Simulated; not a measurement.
The cell is Sr4Tl2CO9 (Imm2) from a database of computed structures; cell and atoms were relaxed with r2SCAN. It is orthorhombic, Imm2 (No. 44); a = 5.047 Å, b = 18.715 Å, c = 5.022 Å in the conventional setting, 14.82 Å³ an atom. Sr has 7 O at 2.55–2.64 Å; Sr has 8 O at 2.52–2.86 Å; Tl has 6 O at 2.09–2.52 Å; C has 3 O at 1.28–1.29 Å; O has 1 Tl at 2.09 Å and 4 Sr at 2.55–2.60 Å; O has 4 Tl at 2.51–2.52 Å and 2 Sr at 2.60–2.62 Å; O has 1 Tl at 2.11 Å and 4 Sr at 2.55–2.56 Å; O has 1 C at 1.29 Å and 4 Sr at 2.64–2.86 Å (further sites aren't listed).

```cif
data_structure
_symmetry_space_group_name_H-M 'Imm2'
_symmetry_Int_Tables_number 44
_cell_length_a 5.0474
_cell_length_b 18.7154
_cell_length_c 5.0219
_cell_angle_alpha 90.000
_cell_angle_beta 90.000
_cell_angle_gamma 90.000
_cell_volume 474.39
loop_
_atom_site_label
_atom_site_type_symbol
_atom_site_symmetry_multiplicity
_atom_site_Wyckoff_symbol
_atom_site_fract_x
_atom_site_fract_y
_atom_site_fract_z
_atom_site_occupancy
Sr1 Sr 4 d 0.00000 0.61071 0.52123 1
Sr2 Sr 4 d 0.50000 0.61038 0.03175 1
Tl1 Tl 4 d 0.50000 0.75250 0.52303 1
C1 C 2 a 0.00000 0.00000 0.98900 1
O1 O 4 d 0.50000 0.64092 0.52747 1
O2 O 4 d 0.00000 0.74985 0.52226 1
O3 O 4 d 0.00000 0.63454 0.02108 1
O4 O 4 c 0.21943 0.00000 0.85782 1
O5 O 2 a 0.00000 0.00000 0.24472 1
```

4 runs of a plane-wave code on this cell differ in the functional (and in the settings that go with it). Levels are in eV from each run's valence top; v1 is the last filled band, c1 the first empty one.

Run A, mean stress 0.0 GPa (compression positive):
```tsv
point	v4	v3	v2	v1	c1	c2
Γ	-0.98	-0.96	-0.89	-0.89	1.75	2.94
X	-0.96	-0.93	-0.89	-0.89	2.09	2.89
F₀	-1.03	-1.01	-0.30	-0.15	3.36	3.44
Λ₀	-1.03	-0.80	-0.29	-0.14	3.37	3.44
R	-0.34	-0.34	-0.11	0.00	4.41	4.55
W	-0.34	-0.34	-0.09	-0.02	4.45	4.50
```

Run B, mean stress -0.9 GPa (compression positive):
```tsv
point	v4	v3	v2	v1	c1	c2
Γ	-1.25	-1.20	-1.08	-1.07	2.51	3.86
X	-1.23	-1.20	-1.08	-1.08	2.86	3.81
F₀	-1.27	-1.23	-0.34	-0.18	4.28	4.38
Λ₀	-1.24	-1.10	-0.32	-0.15	4.29	4.38
R	-0.40	-0.40	-0.11	0.00	5.44	5.50
W	-0.40	-0.40	-0.09	-0.01	5.47	5.50
```

Run C, mean stress -1.0 GPa (compression positive):
```tsv
point	v4	v3	v2	v1	c1	c2
Γ	-1.26	-1.20	-1.08	-1.08	3.22	4.61
X	-1.24	-1.21	-1.08	-1.08	3.59	4.56
F₀	-1.28	-1.24	-0.34	-0.17	5.04	5.13
Λ₀	-1.25	-1.11	-0.32	-0.15	5.05	5.14
R	-0.40	-0.39	-0.11	0.00	6.20	6.23
W	-0.40	-0.39	-0.09	-0.01	6.21	6.22
```

Run D, mean stress +3.5 GPa (compression positive):
```tsv
point	v4	v3	v2	v1	c1	c2
Γ	-0.88	-0.86	-0.80	-0.79	1.46	2.59
X	-0.85	-0.81	-0.80	-0.80	1.80	2.54
F₀	-0.94	-0.92	-0.29	-0.14	3.03	3.09
Λ₀	-0.94	-0.64	-0.28	-0.12	3.03	3.10
R	-0.29	-0.29	-0.11	0.00	4.03	4.16
W	-0.29	-0.29	-0.09	-0.02	4.08	4.11
```

**Question.** Match the runs to PBE, r2SCAN, HSE06, PBE0.

**Answer.** A is r2SCAN, B is HSE06, C is PBE0, D is PBE. In order of the gap: PBE 1.46, r2SCAN 1.75, HSE06 2.51, PBE0 3.22 eV. The stress vanishes for r2SCAN, which relaxed the cell.

The values are computed, spin-unpolarised, and not measurements.

Spin-orbit coupling is left out; in compounds of Pb, Bi, Tl or Hg it can lower a gap by up to about 1 eV, split its edges or invert the bands.

The stress of a hybrid is loosely converged in these runs.

Wall-clock times with 16 atoms in the input: r2SCAN single point, 26 s; PBE band structure, 58 s; PBE0 single point, 2.2 min; r2SCAN relaxation, 2.6 min; HSE06 single point, 2.7 min; PBE relaxation, 7.1 min. They ran on one NVIDIA H100 GPU, with 2 threads of AMD EPYC 7R13 (Zen 3). This isn't a like-for-like benchmark. The hosts were shared, so the times are rough. The program was a development build.
